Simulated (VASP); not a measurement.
Input of a VASP 6.6.1 run:

Contents of INCAR:

```
SYSTEM = InAs
  ALGO = Normal
  EDIFF = 1E-7
  ENCUT = 520
  GGA = PE
  ISIF = 2
  ISMEAR = 0
  LASPH = .TRUE.
  LCHARG = .TRUE.
  LELF = .TRUE.
  LREAL = .FALSE.
  LVHAR = .TRUE.
  LWAVE = .FALSE.
  NELM = 80
  PREC = Accurate
  SIGMA = 0.024
```

The input KPOINTS:

```
k-points
0
G
  7 7 4
  0 0 0
```

Contents of POSCAR:

```
InAs
1.0
    4.3113997005      0.0000000000      0.0000000000
   -2.1556998503      3.7337816665      0.0000000000
    0.0000000000      0.0000000000      7.0887855800
In As
2 2
Direct
    0.3333333333      0.6666666667      0.0005881400
    0.6666666667      0.3333333333      0.5005881400
    0.3333333333      0.6666666667      0.3749118600
    0.6666666667      0.3333333333      0.8749118600
```

Potentials or basis: VASP PAW PBE potentials, release 64 (In_d, As).

Run with:

```sh
$ cat potpaw_PBE.64/In_d/POTCAR potpaw_PBE.64/As/POTCAR > POTCAR
$ mpirun -np 1 vasp_std > vasp.out
```

**Question.** What does it give for the largest force?

**Answer.** 0.010 eV/Å.

**Question.** Predict the pressure.

**Answer.** 2.0 GPa.

Forces in eV/Å, atoms in the order of the input:
```
In   0.000  0.000  0.010
In   0.000  0.000  0.010
As   0.000  0.000 -0.010
As   0.000  0.000 -0.010
```

Time and hardware: the PBE single point behind this (4 atoms in its input) took 50 s of wall time on one MPI rank of Intel Xeon Platinum 8488C (Sapphire Rapids). The host was shared with other jobs, which can slow a run.
